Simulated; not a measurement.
The calculation used an electronic-structure code, DFT PBE, scalar-relativistic, plane waves, PAW. Settings: cutoff 420 eV, Γ-centred meshes spaced at most about 0.3 Å⁻¹ (2π included), Gaussian smearing. No spin polarisation.

These are static total energies at zero pressure.

Question: Which of these relaxed structures of Bi₂Se₃ is the lowest in energy?
A.

```xyz
5
Lattice="4.1335 0.0000 0.0000 -2.0668 3.5797 0.0000 0.0000 0.0000 10.8066" Properties=species:S:1:pos:R:3 pbc="T T T"
Bi    0.0000    0.0000    7.1873
Bi    0.0000    0.0000    3.0856
Se    2.0668    1.1932    1.4923
Se    0.0000    2.3865    8.8173
Se    0.0000    2.3865    5.0832
```

B.

```xyz
5
Lattice="4.1849 0.0000 0.0000 -2.0925 3.6243 0.0000 0.0000 0.0000 10.6859" Properties=species:S:1:pos:R:3 pbc="T T T"
Bi    2.0925    1.2081    8.7356
Bi    0.0000    2.4162    1.9504
Se    2.0925    1.2081    3.5167
Se    0.0000    2.4162    7.1693
Se    0.0000    0.0000    0.0000
```

C.

```xyz
5
Lattice="4.1114 0.0000 0.0000 0.0000 4.1114 0.0000 0.0000 0.0000 8.4025" Properties=species:S:1:pos:R:3 pbc="T T T"
Bi    2.0557    0.0000    2.1793
Bi    0.0000    2.0557    6.2232
Se    0.0000    0.0000    0.0000
Se    2.0557    0.0000    5.3329
Se    0.0000    2.0557    3.0697
```

Answer: B. The next of these, A, lies 69 meV/atom higher. Forms: B P-3m1; A P3m1; C P-4m2. Counting Se atoms around Bi (those within 1.25 times the shortest such distance or 1.15 times the sum of covalent radii; a plus sign parts nearer from farther groups; a slash parts the counts of unlike sites): B has Bi 6; A has Bi 3+3/6; C has Bi 7. All come from invented guesses. The lowest form computed isn't among them: it has the tetradymite type, space group R-3m (No. 166), 31.8 Å³/atom, is reached from a cell as deposited in COD and lies 1 meV/atom below the best shown.

Weakly bound directions are ill-defined at this level, which has no dispersion term (P-3m1, P3m1), and this can change margins and order among such cells. These runs have no spin–orbit coupling, which can matter for Bi. Cells relaxed within their symmetry can be saddle points. Some structure types and database cells were kept out of the candidates from the start, so a known form may be missing.
